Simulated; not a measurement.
## HfCo: changes ranked by their effect on the spin moment of the cell

```
CELL_PARAMETERS angstrom
3.16400 0.00000 0.00000
0.00000 3.16400 0.00000
0.00000 0.00000 3.16400
ATOMIC_POSITIONS crystal
Hf 0.50000 0.50000 0.50000
Co 0.00000 0.00000 0.00000
```

Atom numbers follow the list: Hf1, Co2.

The cell is COD entry 1525530, as deposited and not checked against the literature; nothing was relaxed.

Other magnetic orders may lie lower; this is the state that the run reached.

The calculation used DFT, PBE, all-electron LAPW, scalar-relativistic.

Settings: a Γ-centred 13×13×13 k mesh, Fermi–Dirac smearing of 0.08 eV, basis error target 0.5 meV/atom, spin-polarised from start moments Co2 2 μB.

Spin–orbit coupling is off unless a change turns it on.

In this reference run the spin moment of the cell is 0.85 μB. Each change below is made alone, on the same k mesh, with fractional coordinates held unless an atom is moved; x, y and z are the Cartesian axes. Moments of metals move by some hundredths of a μB with the k mesh.

(1) One change shifts the spin moment of the cell by -0.12 μB. Which?
A. functional pbesol
B. spin-orbit coupling on
C. no relativity
D. functional r2scan
E. volume scaled by 1.06

Results:

(1) A. The others give: no relativity, -0.06 μB; spin-orbit coupling on, -0.01 μB; volume scaled by 1.06, +0.08 μB; functional r2scan, +0.13 μB.

Timing: 6 timed runs behind this (inputs of 2 atoms) took 77 s to 17 min of wall time each (median 97 s), on one thread (processor not recorded). The program was a development build.
